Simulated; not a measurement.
# CsBr: the effect of functional

Crystal: CsBr.

```
Cs Br
1.0
     4.23732    0.00000    0.00000
     0.00000    4.23732    0.00000
     0.00000    0.00000    4.23732
Cs Br
1 1
Direct
  0.00000 0.00000 0.00000
  0.50000 0.50000 0.50000
```

The cell comes from a database or a generator and needn't be the stable form of this composition.

The cell isn't the ideal one: volume scaled by 0.94.

Alike in all runs:

* Program: an electronic-structure code
* Task: single point
* Potentials or basis: all-electron LAPW, scalar-relativistic
* Cutoff: 104 eV (chosen from the basis error)
* Basis error allowed: 0.001 eV/atom
* k mesh: 6 × 6 × 6
* Occupations: fermi-dirac, width 0.05 eV
* Spin: no spin polarisation

```csv
functional,gap on the mesh (eV),pressure (GPa)
LDA,4.26,-1.2
PBEsol,?,?
r2SCAN,5.36,1.1
```

Q: What does the run with functional PBEsol give?

A: gap on the mesh 4.46 eV; pressure 0.1 GPa.

Caveats: spin-orbit coupling is left out, which moves the levels of the heavy elements.

A k mesh can miss the band edges.

Wall time of the runs with 2 atoms in the input: LDA single point, 5.3 s; PBEsol single point, 6 s; r2SCAN single point, 7.6 s. They ran on one thread of Intel Xeon at 2.7 GHz. This isn't a like-for-like benchmark. The hosts were shared, so the times are rough. The program was a development build.
